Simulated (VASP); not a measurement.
A run of VASP 6.6.1:

File INCAR:

```
SYSTEM = HfPbO3
PREC     = Accurate       ! precision mode
ENCUT    = 520            ! plane-wave cutoff, eV
EDIFF    = 1E-7           ! SCF threshold, eV
ISMEAR   = 0              ! smearing method
SIGMA    = 0.1            ! smearing width, eV
LREAL    = .False.        ! projectors in reciprocal space
LASPH    = .True.         ! aspherical terms in the spheres
NELM     = 100            ! most SCF steps
ALGO     = Normal         ! electronic algorithm
ISIF     = 2              ! what is computed and relaxed
LWAVE    = .False.        ! write WAVECAR
LCHARG   = .False.        ! write CHGCAR
GGA      = PE             ! functional
NBANDS   = 29             ! bands
```

Contents of KPOINTS:

```
regular mesh
0
Gamma
  6 6 6
  0 0 0
```

Contents of POSCAR:

```
HfPbO3
1.0
    4.1554810000      0.0000000000      0.0000000000
    0.0000000000      4.1554810000      0.0000000000
    0.0000000000      0.0000000000      4.1554810000
Hf Pb O
1 1 3
Direct
    0.5000000000      0.5000000000      0.5000000000
    0.0000000000      0.0000000000      0.0000000000
    0.0000000000      0.5000000000      0.5000000000
    0.5000000000      0.0000000000      0.5000000000
    0.5000000000      0.5000000000      0.0000000000
```

Potentials or basis: VASP PAW PBE potentials, release 64 (Hf_pv, Pb_d, O).

Run with:

```bash
$ cat potpaw_PBE.64/Hf_pv/POTCAR potpaw_PBE.64/Pb_d/POTCAR potpaw_PBE.64/O/POTCAR > POTCAR
$ mpirun -np 1 vasp_std > vasp.out
```

Hardware: 1 thread of AMD EPYC 7R13 Processor (Zen 3) (shared host).

Task: How long does it take, and how much memory?

Result: It took 28 s on 1 thread of AMD EPYC 7R13 Processor (Zen 3) (shared host), peak memory 0.16 GiB. Counts: scf iterations 16, k points 20.
